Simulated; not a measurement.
Cd2SeS:

```
Cd Se S
1.0
     4.29765    0.00000    0.00000
    -2.14883    3.72188    0.00000
     0.00000    0.00000    7.00787
Cd Se S
2 1 1
Cartesian
  0.0000 2.4813 0.0676
  0.0000 0.0000 3.4354
  0.0000 2.4813 4.3851
  0.0000 0.0000 0.8576
```

The cell comes from a database or a generator and needn't be the stable form of this composition.

| Quantity | Value |
| --- | --- |
| Program | unnamed code |
| Task | relaxation of cell and atoms |
| Functional | r2SCAN |
| Dispersion | rVV10 |
| Potentials or basis | built-in PAW |
| Cutoff | 500 eV (not typed: the program's choice for these potentials) |
| k mesh | 7 × 7 × 4 |
| Occupations | fermi-dirac, width 0.05 eV |
| Spin | no spin polarisation |

At the start: volume 28.02 Å³/atom.

Task: Where does the relaxation end?

Result: It ends after 5 steps and the volume is 26.69 Å³/atom (-4.8 %); space group P3m1 (No. 156, to 0.05 Å).

Step by step:
| step | energy change (eV) | largest force (eV/Å) | volume (Å³) |
| --- | --- | --- | --- |
| 1 | 0.0000 | 0.0256 | 112.09 |
| 2 | -0.0388 | 0.1096 | 104.86 |
| 3 | -0.0458 | 0.0082 | 106.91 |
| 4 | -0.0459 | 0.0015 | 106.75 |
| 5 | -0.0447 | 0.0015 | 106.75 |

Final structure:
```yaml
crystal:
  lattice:
    - [4.22752, 0.00000, 0.00000]
    - [-2.11376, 3.66114, 0.00000]
    - [0.00000, 0.00000, 6.89726]
  atoms:
    - { symbol: Cd, position: [0.33333, 0.66667, 0.01063] }
    - { symbol: Cd, position: [0.00000, 0.00000, 0.48907] }
    - { symbol: Se, position: [0.33333, 0.66667, 0.62679] }
    - { symbol: S, position: [0.00000, 0.00000, 0.12151] }
```

Caveat: the plane-wave basis is chosen anew once the cell has moved, so the energies of steps on either side of that aren't comparable; the PAW data sets come from PBE, with cores solved anew for the run's functional, which leaves a small shift of forces and pressure.

The run behind this (4 atoms in its input) needed 27 s of wall time on 2 threads of AMD EPYC 9R45 (Zen 5), with a peak memory of 0.83 GiB. Launch command: `dft run input.yaml --threads 2 --pin off --max-ram 5632MiB --backend cpu --events-out ev --progress --plain --runs-dir out`. The host was shared, so the time is rough. The program was a development build.
